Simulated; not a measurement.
**Two inputs for LiTi2P3O12**

Cell: a Materials Project structure (computed, not necessarily an observed phase), taken as it stands.

Space group R-3c:H (No. 167); a = 8.6227, c = 21.0816 Å, γ = 120.00°.

```csv
site,Wyckoff,site symmetry,x,y,z
Li,6b,-3.,0.0000,0.0000,0.0000
Ti,12c,3.,0.0000,0.0000,0.1415
P,18e,.2,0.9572,0.6239,0.5833
O13,36f,1,0.8117,0.9973,0.1903
O14,36f,1,0.8354,0.0239,0.5804
```

One atom of each set is listed; the run and its k-mesh use a cell of 36 atoms with edges of 8.61, 8.61, 8.61 Å.

Reference run. Level of theory: DFT, PBE, plane waves and PAW, scalar-relativistic, 420 eV cutoff, Γ-centred 3×3×3 k-points, Fermi–Dirac smearing 0.02 eV.

(1) The input is changed as follows: `kpoints.mp_grid.shift`: not typed → [0.5, 0.5, 0.5]. What happens to V_zz (10²¹ V/m²) and η?

## Answers

(1) 

```
site  V_zz reference  η reference  V_zz changed  η changed
  Li          -0.022         0.00        -0.022       0.00
  Ti           0.073         0.00         0.073       0.00
   P            1.27         0.08          1.27       0.08
 O13            9.81         0.05          9.81       0.05
 O14            9.57         0.34          9.57       0.34
```

All printed values agree. SCF iterations: 9 and 9.

Of two timed runs behind this (inputs of 36 atoms), the shorter took 29 s of wall time and the longer 33 s, on one thread of Intel Xeon 6975P-C (Granite Rapids). Launch command: `dft run input.yaml --threads 1 --pin off --max-ram 2560MiB --backend cpu --events-out ev --progress --plain --runs-dir out`. The hosts were shared with other jobs. The program was a development build.
